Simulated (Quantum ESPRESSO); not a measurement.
# ThAs under changes of volume

One of the cells (27.156 Å³/atom); the others are scaled copies at fixed shape and fractional positions:

```
CELL_PARAMETERS angstrom
0.00000 3.00578 3.00578
3.00578 0.00000 3.00578
3.00578 3.00578 0.00000
ATOMIC_POSITIONS crystal
Th 0.00000 0.00000 0.00000
As 0.50000 0.50000 0.50000
```

| Item | Value |
| --- | --- |
| Program | Quantum ESPRESSO 7.5 |
| Functional | PBE |
| Potentials or basis | unnamed-code NC SR PBE actinides with PseudoDojo |
| Cutoff | 1143 eV |
| Density cutoff | 4572 eV |
| k mesh | 8 × 8 × 8 |
| Occupations | fermi-dirac, width 0.05 eV |
| Spin | no spin polarisation |

```tsv
volume (Å³/atom)	energy over the lowest point (meV/atom)	pressure (GPa)
25.559	?	?
26.091	14.71	4.5
26.624	3.72	2.2
27.156	0.00	0.1
27.689	2.83	-1.8
28.221	11.55	-3.4
```

Task: What does the run at 25.559 Å³/atom give?

Result: Energy over the lowest point 33.79 meV/atom; pressure 7.0 GPa.

Worked out: A Birch-Murnaghan fit of order 3 (a polynomial in V^(-2/3)) to the other rows has its minimum at 27.18 Å³/atom with B0 = V·E''(V) = 100 GPa and B' = 4.3. It gives 33.73 meV/atom at 25.559 Å³/atom, against the run's 33.79, and -dE/dV = 7.0 GPa, against 7.0.

Energies are extrapolated to zero smearing.

Run times: 6 timed runs behind this (PBE single point; inputs of 2 atoms) took 1.9 to 2.4 min of wall time each (median 2.4 min), on 2 threads of Arm Neoverse V1. Launch command: `OMP_NUM_THREADS=2 pw.x -in pw.in > pw.out`. The hosts were shared with other jobs, which can slow a run.
